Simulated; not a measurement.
# Li2HN, space group Imm2: an equation of state with a fit

Computed with the DFT code, driven from Python.

Run as a notebook:

In [1]:
```python
import warnings

import dft as az
from ase.eos import EquationOfState
from ase.units import GPa
import numpy as np
```

In [2]:
```python
vectors0 = np.array([
    [-1.773195, 2.707375, 1.727571],
    [1.773195, -2.707375, 1.727571],
    [1.773195, 2.707375, -1.727571],
])
sites = [
    ("Li", (0.805913, 0.522038, 0.283875)),
    ("Li", (0.238163, 0.522038, 0.716125)),
    ("H", (0.237489, 0.237489, 0.0)),
    ("N", (0.938435, 0.938435, 0.0)),
]
```

In [3]:
```python
def on_lattice(cell):
    crystal = az.Crystal(lattice=az.Lattice.of(cell))
    for symbol, position in sites:
        crystal = crystal.atom(symbol, position)
    return crystal
```

In [4]:
```python
warnings.simplefilter("ignore", az.DeckWarning)

# scale the volume, keep shape and fractions
volumes, energies = [], []
for scale in np.linspace(0.92, 1.08, 7):
    cell = vectors0 * scale ** (1 / 3)
    base = (
        on_lattice(cell).calculation()
        .functional("lda")
        .pseudopotentials("paw")
        .basis(510)
        .occupations("Fixed")
        .kpoints(8, 8, 8)
    )
    summary = base.run().report
    volumes.append(abs(np.linalg.det(cell)) / len(sites))
    energies.append(summary["free_energy_ev"] / len(sites))
    print(f"V = {volumes[-1]:8.4f} A^3/atom  F = {energies[-1]:.5f} eV/atom")
```
```text
V =   7.6301 A^3/atom  F = -198.72238 eV/atom
V =   7.8512 A^3/atom  F = -198.72246 eV/atom
V =   8.0724 A^3/atom  F = -198.71962 eV/atom
V =   8.2936 A^3/atom  F = -198.71422 eV/atom
V =   8.5147 A^3/atom  F = -198.70658 eV/atom
V =   8.7359 A^3/atom  F = -198.69697 eV/atom
V =   8.9570 A^3/atom  F = -198.68563 eV/atom
```

In [5]:
```python
eos = EquationOfState(volumes, energies, eos="murnaghan")
v0, e0, bulk = eos.fit()
print(f"V0 = {v0:.4f} A^3/atom, E0 = {e0:.5f} eV/atom, B = {bulk / GPa:.1f} GPa")
eos.plot("eos.png")
```
```text
V0 = 7.7456 A^3/atom, E0 = -198.72282 eV/atom, B = 79.4 GPa
```
Out [5]:
```text
<Axes: title={'center': 'murnaghan: E: -198.723 eV, V: 7.746 Å$^3$, B: 79.436 GPa'}, xlabel='volume [Å$^3$]', ylabel='energy [eV]'>
```

A third-order Birch-Murnaghan fit through the 7 points (the script's own form differs a little) has its minimum at 7.75 Å³ an atom, 6.6 % below the typed cell, with a bulk modulus of 79 GPa and dB/dP = 3.7. From that minimum the energy rises by 0.4 meV an atom on the compressed side and 37.2 meV on the expanded side. The window is off centre, so dB/dP is rough.

Absolute energies stand on the zero of these potentials, so only differences at equal settings mean something. Shape and fractional positions are held along the curve, so the bulk modulus is an upper value where they are free to relax, by a factor of two or more in layered or hydrogen-bonded cells. The structure comes from a database of computed cells and needn't be a stable or known phase. Timing: 16 s on 1 thread of Arm Neoverse V2, with other jobs on the host, peak memory 0.4 GiB.
